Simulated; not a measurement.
Zn₂In₂O₅: ¹¹⁵In nuclear quadrupole resonance

Cell: a computed structure from the Materials Project (it need not be an observed phase), taken as it stands.

Space group P6_3mc (No. 186); a = 3.4807, c = 23.1975 Å, γ = 120.00°.

```
site  Wyckoff  site symmetry       x       y       z
 Zn1       2b            3m.  0.6667  0.3333  0.0569
 Zn3       2b            3m.  0.3333  0.6667  0.3179
 In5       2a            3m.  0.0000  0.0000  0.1871
 In7       2b            3m.  0.6667  0.3333  0.4389
  O9       2b            3m.  0.3333  0.6667  0.0347
 O11       2b            3m.  0.6667  0.3333  0.1432
 O13       2b            3m.  0.3333  0.6667  0.2327
 O15       2b            3m.  0.6667  0.3333  0.3438
 O17       2b            3m.  0.3333  0.6667  0.4429
```

One atom of each set is listed.

Method: Kohn–Sham DFT, r2SCAN, plane waves and PAW, scalar-relativistic, 500 eV cutoff, Γ-centred 7×7×1 k-points, Fermi–Dirac smearing 0.02 eV.

¹¹⁵In: I = 9/2, Q = 772.0 mb (year-2017 value). Static lattice, zero field.

Problem. Predict the zero-field ¹¹⁵In lines of each site.

Solution. For I = 9/2 and η = 0 the lines are |C_Q|/24 times 1, 2, 3 and 4; η shifts the lowest up most.

```tsv
site	atoms	V_zz (10²¹ V/m²)	C_Q (MHz)	η	line frequencies (MHz)
In5	2	9.38	175	0.00	7.29, 14.6, 21.9, 29.2
In7	2	1.46	27.2	0.00	1.13, 2.27, 3.40, 4.54
```

Problem. And for ¹¹³In (I = 9/2, Q = 761.0 mb) on In5?

Solution. C_Q scales with Q to 173 MHz, with lines at 7.19, 14.4, 21.6, 28.8 MHz.

An axis of threefold or higher order runs through In5 and In7, so V_zz lies along it and η is zero.

At this cell the r2SCAN pressure is -7 GPa, so with r2SCAN the cell would shrink if it were relaxed. The entry's cell may itself be off. Without spin–orbit coupling (the program notes it for In) the gradients can shift by some per cent, and by up to a factor of two, as the program warns.

The run behind this (18 atoms in its input) took 71 s of wall time on one thread of Arm Neoverse V1. Command: `dft run input.yaml --threads 1 --pin off --max-ram 2560MiB --backend cpu --events-out ev --progress --plain --runs-dir out`. The host was shared, so the time is rough. The program was a development build.
